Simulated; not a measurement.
ZrPt: levels along high-symmetry lines

```
CELL_PARAMETERS angstrom
3.36011 0.00000 0.00000
0.00000 3.36011 0.00000
0.00000 0.00000 3.36011
ATOMIC_POSITIONS crystal
Zr 0.50000 0.50000 0.50000
Pt 0.00000 0.00000 0.00000
```

Atom numbers follow the list: Zr1, Pt2.

Conventional cell: a = 3.360 Å, b = 3.360 Å, c = 3.360 Å, α = 90.00°, β = 90.00°, γ = 90.00°. Around Zr (atom 1) lie 8 Pt at 2.91 Å. Around Pt (atom 2) lie 8 Zr at 2.91 Å.

Structure from Materials Project entry mp-11554 (possibly hypothetical), not relaxed further.

Spin–orbit coupling is left out, though it moves levels of the heavy atoms by tenths of an eV or more.

Method: DFT, PBE, all-electron LAPW, scalar-relativistic.

Settings: a Γ-centred 10×10×10 k mesh, Fermi–Dirac smearing of 0.05 eV, basis error target 1 meV/atom, no spin polarisation.

Points in fractions of the reciprocal vectors of this cell: Γ (0, 0, 0), X (0, 0.5, 0), M (0.5, 0.5, 0), R (0.5, 0.5, 0.5). The path joins them by straight lines in the order Γ–X–M–Γ–R–X–R–M; legs that retrace an earlier one aren't tabulated. Energies are in eV from the Fermi level.

Metal or insulator at this level of theory?

No gap opens: metallic or semimetallic.

Tabulate bands 32 to 39, counted from the lowest band of the run, along the path.


| k (1/Å) | point | band 32 | band 33 | band 34 | band 35 | band 36 | band 37 | band 38 | band 39 |
| --- | --- | --- | --- | --- | --- | --- | --- | --- | --- |
| 0.00 | Γ | -3.11 | -3.11 | -3.11 | 0.80 | 0.80 | 3.75 | 3.75 | 3.75 |
| 0.13 |  | -3.12 | -3.12 | -3.09 | 0.71 | 0.83 | 3.41 | 3.41 | 3.70 |
| 0.27 |  | -3.15 | -3.15 | -3.04 | 0.46 | 0.89 | 2.72 | 2.72 | 3.56 |
| 0.40 |  | -3.19 | -3.19 | -2.95 | 0.09 | 0.87 | 2.01 | 2.01 | 3.36 |
| 0.53 |  | -3.23 | -3.23 | -2.85 | -0.33 | 0.55 | 1.39 | 1.39 | 3.13 |
| 0.67 |  | -3.26 | -3.26 | -2.75 | -0.75 | -0.13 | 0.92 | 0.92 | 2.92 |
| 0.80 |  | -3.28 | -3.28 | -2.68 | -1.07 | -0.85 | 0.62 | 0.62 | 2.78 |
| 0.93 | X | -3.28 | -3.28 | -2.66 | -1.19 | -1.19 | 0.52 | 0.52 | 2.72 |
| 1.07 |  | -3.33 | -3.06 | -2.78 | -1.24 | -1.03 | 0.63 | 0.71 | 2.78 |
| 1.20 |  | -3.48 | -3.08 | -2.60 | -1.34 | -0.62 | 0.88 | 1.19 | 2.92 |
| 1.34 |  | -3.67 | -3.43 | -2.00 | -1.43 | -0.06 | 1.11 | 1.82 | 3.12 |
| 1.47 |  | -3.75 | -3.29 | -1.48 | -1.28 | 0.53 | 1.19 | 2.48 | 3.32 |
| 1.60 |  | -4.00 | -2.63 | -1.49 | -0.52 | 1.04 | 1.06 | 3.07 | 3.50 |
| 1.74 |  | -4.15 | -2.03 | -1.44 | 0.14 | 0.68 | 1.37 | 3.50 | 3.61 |
| 1.87 | M | -4.20 | -1.80 | -1.34 | 0.44 | 0.44 | 1.43 | 3.65 | 3.65 |
| 2.06 |  | -4.07 | -2.15 | -1.70 | 0.21 | 0.62 | 1.32 | 3.29 | 3.64 |
| 2.25 |  | -3.71 | -2.89 | -2.57 | -0.05 | 0.84 | 0.94 | 2.50 | 3.63 |
| 2.44 |  | -3.69 | -3.29 | -3.24 | -0.03 | 0.57 | 0.90 | 1.77 | 3.61 |
| 2.63 |  | -3.56 | -3.37 | -2.92 | 0.31 | 0.68 | 0.87 | 1.57 | 3.63 |
| 2.81 |  | -3.33 | -3.23 | -2.90 | 0.47 | 0.83 | 1.77 | 2.10 | 3.67 |
| 3.00 |  | -3.17 | -3.14 | -3.04 | 0.69 | 0.81 | 3.08 | 3.10 | 3.72 |
| 3.19 | Γ | -3.11 | -3.11 | -3.11 | 0.80 | 0.80 | 3.75 | 3.75 | 3.75 |
| 3.42 |  | -3.19 | -3.19 | -3.00 | 0.73 | 0.73 | 2.58 | 3.38 | 3.38 |
| 3.65 |  | -3.40 | -3.40 | -2.95 | 0.68 | 0.68 | 1.22 | 2.62 | 2.62 |
| 3.89 |  | -3.70 | -3.70 | -3.56 | 0.75 | 0.75 | 1.44 | 1.91 | 1.91 |
| 4.12 |  | -3.96 | -3.68 | -3.68 | 0.38 | 0.38 | 2.04 | 2.04 | 2.93 |
| 4.35 |  | -3.60 | -3.18 | -3.18 | -0.44 | -0.44 | 2.91 | 2.91 | 4.51 |
| 4.58 |  | -2.75 | -2.72 | -2.72 | -1.26 | -1.26 | 2.88 | 3.84 | 3.84 |
| 4.81 | R | -2.38 | -2.38 | -2.38 | -1.75 | -1.75 | 1.96 | 4.26 | 4.26 |
| 5.00 |  | -2.79 | -2.79 | -2.18 | -1.62 | -1.29 | 2.60 | 3.85 | 4.11 |
| 5.19 |  | -3.35 | -3.30 | -1.83 | -1.52 | -0.65 | 2.93 | 3.71 | 4.15 |
| 5.38 |  | -3.72 | -3.61 | -1.66 | -1.46 | -0.09 | 1.86 | 3.34 | 5.19 |
| 5.57 |  | -3.88 | -3.58 | -1.85 | -1.41 | 0.29 | 0.81 | 3.16 | 3.71 |
| 5.76 |  | -3.67 | -3.30 | -2.32 | -1.35 | -0.15 | 0.47 | 2.28 | 3.03 |
| 5.94 |  | -3.42 | -2.89 | -2.89 | -1.26 | -0.88 | 0.52 | 1.07 | 2.83 |
| 6.13 | X | -3.28 | -3.28 | -2.66 | -1.19 | -1.19 | 0.52 | 0.52 | 2.72 |
| 7.46 | R | -2.38 | -2.38 | -2.38 | -1.75 | -1.75 | 1.96 | 4.26 | 4.26 |
| 7.59 |  | -2.88 | -2.27 | -2.27 | -1.75 | -1.49 | 2.29 | 3.98 | 4.26 |
| 7.72 |  | -3.66 | -1.96 | -1.96 | -1.76 | -1.30 | 3.15 | 3.36 | 4.24 |
| 7.86 |  | -4.20 | -1.77 | -1.50 | -1.50 | -1.25 | 2.70 | 4.21 | 4.30 |
| 7.99 |  | -4.21 | -1.78 | -1.26 | -0.93 | -0.93 | 2.15 | 4.18 | 5.51 |
| 8.12 |  | -4.21 | -1.79 | -1.30 | -0.33 | -0.33 | 1.75 | 4.15 | 4.64 |
| 8.26 |  | -4.21 | -1.80 | -1.33 | 0.20 | 0.20 | 1.51 | 3.94 | 3.94 |
| 8.39 | M | -4.20 | -1.80 | -1.34 | 0.44 | 0.44 | 1.43 | 3.65 | 3.65 |

Time and hardware: the run behind this (2 atoms in its input) needed 38 s (wall time) on one thread of Arm Neoverse V2. Command: `dft run input.yaml --threads 1 --pin off --max-ram 2048MiB --backend cpu --events-out ev --progress --plain --runs-dir out`. The host was shared with other jobs. The program was a development build.
